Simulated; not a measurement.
TaF$_{3}$ under pressure: fit and missing row

TaF$_{3}$, Pm-3m, a = 4.076 Å. The structure is a COD entry; whether it is the stable form wasn't checked. The program: PBEsol, PAW, 420 eV, Γ-centred 10×10×10 mesh on 4 atoms, Gaussian smearing 0.10 eV; no spin polarisation. Cell and atoms are relaxed at each pressure, and no other structure is tried, so the rows at high pressure may lie past a change of phase.

| V (Å³/atom) | P (GPa) |
| --- | --- |
| ? | 59.99 |
| 14.200 | 30.04 |
| 15.275 | 14.99 |
| 15.937 | 8.01 |
| 16.514 | 3.04 |
| 16.923 | 0.03 |
| 17.414 | -3.08 |

Question: Take V0 = 16.923 Å³/atom, count pressures from its P0 = 0.03 GPa, fit the third-order Birch–Murnaghan form to the other rows, and predict the missing volume.

Answer: With the Eulerian strain f = ½[(V0/V)^(2/3) − 1] and y = (P − P0)/[3f(1 + 2f)^(5/2)], the form is the line y = B0 + 1.5 B0 (B0′ − 4) f. Rows (f, y): 0.06203, 120.4; 0.03535, 118.9; 0.02042, 117.9; 0.00822, 117.2; -0.00944, 115.2. Means f = 0.02332, y = 117.92; Σ(Δf)² = 0.002953, ΣΔfΔy = 0.2078; the slope is their ratio. y = 116.3 + 70.38 f GPa, so B0 = 116.3 GPa and B0′ = 4 + 2 × (70.38)/(3 × 116.3) = 4.40. P = 59.99 GPa is met at f = 0.10184 (y = 123.47), so V = V0 (1 + 2f)^(−3/2) = 12.815 Å³/atom. The run gave 12.812 Å³/atom, so the fit is 0.003 Å³/atom too high, within twice the rms miss on the fitted rows (0.002 Å³/atom). The form still works here, 90 % of the fitted range beyond its end.

The mesh isn't the same in all rows (10×10×10, 12×12×12). Spin–orbit coupling is left out, which can shift energies with elements as heavy as these.

Timing: 7 of the runs behind this (inputs of 4 atoms) took 11 to 34 s of wall time each (median 14 s), on one thread of Arm Neoverse V1. Among them: PBEsol cell relaxation, 18 s. Launch command of the longest: `dft run input.yaml --threads 1 --pin off --max-ram 2560MiB --backend cpu --events-out ev --progress --plain --runs-dir out`. The hosts were shared with other jobs. The program was a development build.
